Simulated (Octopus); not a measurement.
# SnSb (Fm-3m) in Octopus: reference runs

Aim: a first look at SnSb with PBE, on the cell as given.

Program: Octopus 16.4. These are calculated values, not measurements. Logs are shortened: lines on timing, memory, paths and dates and some standing lists are left out, and cuts for length are marked.

**1. The structure**

The structure is cubic, space group Fm-3m (No. 225). The conventional cell has a = 6.130 Å, b = 6.130 Å, c = 6.130 Å, α = 90.00°, β = 90.00°, γ = 90.00°. Sb (site symmetry m-3m) has 6 Sn at 3.06 Å as nearest neighbours. Around Sn (site symmetry m-3m) lie 6 Sb at 3.06 Å.

Measurements of this composition are mostly on another form, of space group No. 166.

**2. Single point, PBE**

inp

```
CalculationMode = gs
UnitsOutput = eV_Angstrom
PeriodicDimensions = 3
ExperimentalFeatures = yes
PseudopotentialSet = pseudodojo_pbe
%LatticeParameters
 1*angstrom | 1*angstrom | 1*angstrom
%
%LatticeVectors
 0 | 3.065 | 3.065
 3.065 | 0 | 3.065
 3.065 | 3.065 | 0
%
%ReducedCoordinates
 "Sb" | 0.5 | 0.5 | 0.5
 "Sn" | 0 | 0 | 0
%
%Spacing
 0.13545514*angstrom | 0.13545514*angstrom | 0.13545514*angstrom
%
DerivativesOrder = 8
%KPointsGrid
 8 | 8 | 8
%
KPointsUseSymmetries = yes
XCFunctional = gga_x_pbe + gga_c_pbe
SmearingFunction = fermi_dirac
Smearing = 0.05*eV
ExtraStates = 6
Eigensolver = chebyshev_filter
ConvRelDens = 3e-7
MaximumIter = 120
```

Potentials or basis: pseudodojo_pbe (PseudoDojo 0.5, PBE).

Launch:

```console
$ OMP_NUM_THREADS=1 octopus > out.log
```

out.log:

```text
Running octopus

[... 17 lines left out ...]

****************************** Species *******************************
  Species 'Sb'
    type             : pseudopotential
    file             : 'Sb.upf'
    file format      : UPF2
    valence charge   : 15.0
    atomic number    :  51
    form on file     : kleinman-bylander
    lmax             : 2
    llocal           : -1
    projectors per l : 2
    total projectors : 6
    application form : kleinman-bylander
    orbitals         :  9
    bound orbitals   :  9

  Species 'Sn'
    type             : pseudopotential
    file             : 'Sn.upf'
    file format      : UPF2
    valence charge   : 14.0
    atomic number    :  50
    form on file     : kleinman-bylander
    lmax             : 2
    llocal           : -1
    projectors per l : 2
    total projectors : 6
    application form : kleinman-bylander
    orbitals         :  9
    bound orbitals   :  9

**********************************************************************

***************************** Symmetries *****************************
Space group No.  225
International: Fm-3m
Schoenflies: Oh^5
Info: The system has    48 symmorphic symmetries that can be used.
  Index                Rotation matrix                      Fractional translations
    1 :     1   0   0     0   1   0     0   0   1      0.000000    0.000000    0.000000
    2 :    -1   0   0     0  -1   0     0   0  -1      0.000000    0.000000    0.000000
    3 :     1   0  -1     1   0   0     1  -1   0      0.000000    0.000000    0.000000
    4 :    -1   0   1    -1   0   0    -1   1   0      0.000000    0.000000    0.000000
    5 :     0   1  -1     1   0  -1     0   0  -1      0.000000    0.000000    0.000000
    6 :     0  -1   1    -1   0   1     0   0   1      0.000000    0.000000    0.000000
[... 40 lines left out ...]
   47 :     0   1  -1    -1   1   0     0   1   0      0.000000    0.000000    0.000000
   48 :     0  -1   1     1  -1   0     0  -1   0      0.000000    0.000000    0.000000
Info: The system also has     0 nonsymmorphic symmetries (not used for electrons).
**********************************************************************

Input: [CurvMethod = curv_affine]
Input: [DerivativesStencil = stencil_stargeneral]

****************************** Lattice *******************************
  Lattice Vectors [A]
    0.000000    3.065000    3.065000
    3.065000    0.000000    3.065000
    3.065000    3.065000    0.000000
  Cell volume =            57.5866 [A^3]
  Reciprocal-Lattice Vectors [A^-1]
   -1.024989    1.024989    1.024989
    1.024989   -1.024989    1.024989
    1.024989    1.024989   -1.024989
  Cell angles [degree]
    alpha =   60.000
    beta  =   60.000
    gamma =   60.000
**********************************************************************

Checking if the generated full k-point grid is symmetric

    29 k-points generated from parameters :
 ---------------------------------------------------
    n =    8    8    8

    s1  =  0.00  0.00  0.00

   index |      weight  |             coordinates              |
       1 |     0.001953 |    0.000000    0.000000    0.000000  |
       2 |     0.015625 |    0.125000    0.000000    0.000000  |
       3 |     0.011719 |    0.125000    0.125000    0.000000  |
       4 |     0.023438 |   -0.125000    0.125000    0.000000  |
       5 |     0.046875 |   -0.125000    0.125000    0.125000  |
       6 |     0.015625 |    0.250000    0.000000    0.000000  |
[... 21 lines left out ...]
      28 |     0.023438 |   -0.375000    0.500000    0.125000  |
      29 |     0.005859 |    0.500000    0.500000    0.000000  |

Input: [SmearingFunction = fermi_dirac]
Input: [SymmetrizeDensity = yes]

******************************* States *******************************
[... 50 lines left out ...]
    orbitals       =  5.6 A

Info: Pseudopotential for Sn
  Radii for localized parts:
    local part     =  1.3 A
    non-local part =  1.5 A
    orbitals       =  6.2 A

Input: [RelativisticCorrection = non_relativistic]
[... 11 lines left out ...]
      Block       2 contains       4 states:       5 -       8
      Block       3 contains       4 states:       9 -      12
      Block       4 contains       4 states:      13 -      16
      Block       5 contains       4 states:      17 -      20
      Block       6 contains       1 states:      21 -      21
Info: Ground-state allocation done.
Info: Could not find 'restart/gs' directory for restart.
[... 18 lines left out ...]
** Warning:
**   Cannot do LCAO for all states because there are not enough atomic orbitals.
**   Required: 21. Available: 18. 3 orbitals will be randomized.

Info: Unnormalized total charge =     29.005027
Info: Renormalized total charge =     29.000000

** Warning:
**   Symmetrization discrepancy ratio (scalar) =  2.56820E-05

Info: Setting up Hamiltonian.
Info: Performing initial LCAO calculation with     18 orbitals.
Info: Getting Hamiltonian matrix elements.

Eigenvalues [eV]
 #st  Spin   Eigenvalue      Occupation
#k =       1, k = (  0.000000,  0.000000,  0.000000)
   1   --   -23.312482       2.000000
   2   --   -23.312482       2.000000
   3   --   -23.284136       2.000000
   4   --   -23.284136       2.000000
   5   --   -23.283992       2.000000
   6   --   -15.530662       2.000000
[... 10 lines left out ...]
  17   --    10.519219       2.000000
  18   --    10.520893       2.000000
#k =       2, k = (  0.125000,  0.000000,  0.000000)
   1   --   -23.041099       2.000000
   2   --   -23.040168       2.000000
   3   --   -22.698798       2.000000
   4   --   -22.698011       2.000000
   5   --   -22.569289       2.000000
   6   --   -15.242882       2.000000
[... 10 lines left out ...]
  17   --    10.712265       1.999992
  18   --    10.753804       1.999982
[... 27 further k-points ...]
Fermi energy =    11.333779 eV
Generating random wavefunctions for states       19 and above
Orthogonalizing wavefunctions.
Info: Ground-state restart information will be written to 'restart/gs'.
Info: SCF using complex wavefunctions.
Info: Starting SCF iteration.

** Warning:
**   Symmetrization discrepancy ratio (scalar) =  4.15870E-03

*********************** SCF CYCLE ITER #    1 ************************
 etot  = -4.61648347E+03 abs_ev   =  1.51E+02 rel_ev   =  3.95E-01
 ediff =        1.70E+02 abs_dens =  8.06E-01 rel_dens =  2.78E-02
Matrix vector products: 725
Converged eigenvectors: 0

#  State  KPoint  Eigenvalue [eV]  Occupation    Error
      1      29      -23.318199    2.000000   ( 1.4E-03)
      1      28      -23.317697    2.000000   ( 6.1E-04)
      1      26      -23.317637    2.000000   ( 1.3E-03)
      1      24      -23.317353    2.000000   ( 7.8E-04)
      1      27      -23.317171    2.000000   ( 1.6E-03)
      1      25      -23.317163    2.000000   ( 7.9E-04)
      1      23      -23.316904    2.000000   ( 1.6E-03)
      1      21      -23.316851    2.000000   ( 1.6E-03)
[... 23 lines left out ...]
     20      21       18.714770    0.000000   ( 1.3E-01)
     21      13       18.745758    0.000000   ( 1.5E-01)
     21       8       18.894529    0.000000   ( 1.4E-01)
     21      27       19.090257    0.000000   ( 1.3E-01)
     21      28       19.101363    0.000000   ( 1.2E-01)
     21      16       19.502458    0.000000   ( 1.3E-01)
     21      19       19.737254    0.000000   ( 1.6E-01)
     21      21       20.692233    0.000000   ( 1.8E-01)

Density of states:

%-----------%---------------------------------------------------------
%-----------%---------------------------------------------------------
%-----------%---------------------------------------------------------
%-----------%---------------------------------------------------------
%-----------%---------------------------------------------------------
%-----------%---------------------------------------------------------
%-----------%---------------------------------------------------------
%-----------%---------------------------------------------------------
%-----------%---------------------------------------------------------
%-----------%-----------------%%--%-----%%%%%%%-%-%%%%%%%%----%%--%---
                                             ^

Fermi energy =     5.495934 eV

**********************************************************************

*********************** SCF CYCLE ITER #    2 ************************
 etot  = -4.61394000E+03 abs_ev   =  1.16E+00 rel_ev   =  3.03E-03
 ediff =        9.35E-02 abs_dens =  2.33E-01 rel_dens =  8.03E-03
Matrix vector products: 725
Converged eigenvectors: 0
[... 139 lines left out ...]
*********************** SCF CYCLE ITER #   14 ************************
 etot  = -4.61945291E+03 abs_ev   =  4.24E-05 rel_ev   =  1.09E-07
 ediff =        3.03E-06 abs_dens =  1.00E-06 rel_dens =  3.46E-08
Matrix vector products: 725
Converged eigenvectors: 67

#  State  KPoint  Eigenvalue [eV]  Occupation    Error
      1      29      -23.403762    2.000000   ( 2.7E-08)
      1      28      -23.403245    2.000000   ( 5.1E-08)
      1      26      -23.403196    2.000000   ( 2.6E-08)
      1      24      -23.402890    2.000000   ( 2.4E-08)
      1      25      -23.402805    2.000000   ( 4.8E-08)
      1      27      -23.402779    2.000000   ( 5.1E-08)
      1      23      -23.402531    2.000000   ( 2.6E-08)
      1      21      -23.402460    2.000000   ( 2.4E-08)
[... 23 lines left out ...]
     21      24       16.145971    0.000000   ( 3.6E-03)
     20      29       16.186893    0.000000   ( 1.6E-02)
     21      19       16.189923    0.000000   ( 1.3E-02)
     21      26       16.639337    0.000000   ( 2.6E-02)
     21      23       16.681706    0.000000   ( 1.7E-02)
     21      29       17.065274    0.000000   ( 4.6E-03)
     21      27       17.119174    0.000000   ( 2.9E-02)
     21      28       17.157052    0.000000   ( 3.6E-02)

Density of states:

%------------%--------------------------------------------------------
%------------%--------------------------------------------------------
%------------%--------------------------------------------------------
%------------%--------------------------------------------------------
%------------%--------------------------------------------------------
%------------%--------------------------------------------------------
%------------%--------------------------------------------------------
%------------%--------------------------------------------------------
%------------%--------------------------------------------------------
%------------%-------------------%---%-----%-%%%%%--%%%%%%%%%%%%-%%%--
                                                 ^

Fermi energy =     5.393969 eV

**********************************************************************

Info: SCF converged in   14 iterations

** Warning:
**   Some of the states are not fully converged!

Info: Number of matrix-vector products:      10150
Info: Finished writing information to 'restart/gs'.

Octopus emitted 18 warnings.
```

Wall time 7.7 min (1 thread of Arm Neoverse V1, shared host); peak memory 1.1 GiB.

Results:

```yaml
Free_energy: -4619.4579 eV
Band_gap_on_the_k_mesh: none (metal or under the smearing width)
```

Levels at points of the mesh, in eV from the Fermi level:
```
           k point  band 13  band 14  band 15  band 16  band 17  band 18
(0.00, 0.00, 0.00)    -0.71    -0.71    -0.71     4.67     4.67     4.67
(0.50, 0.00, 0.00)    -0.12    -0.12     0.99     0.99     1.34     1.69
(0.50, 0.50, 0.00)    -5.07    -2.82    -2.82     2.62     6.92     6.92
```
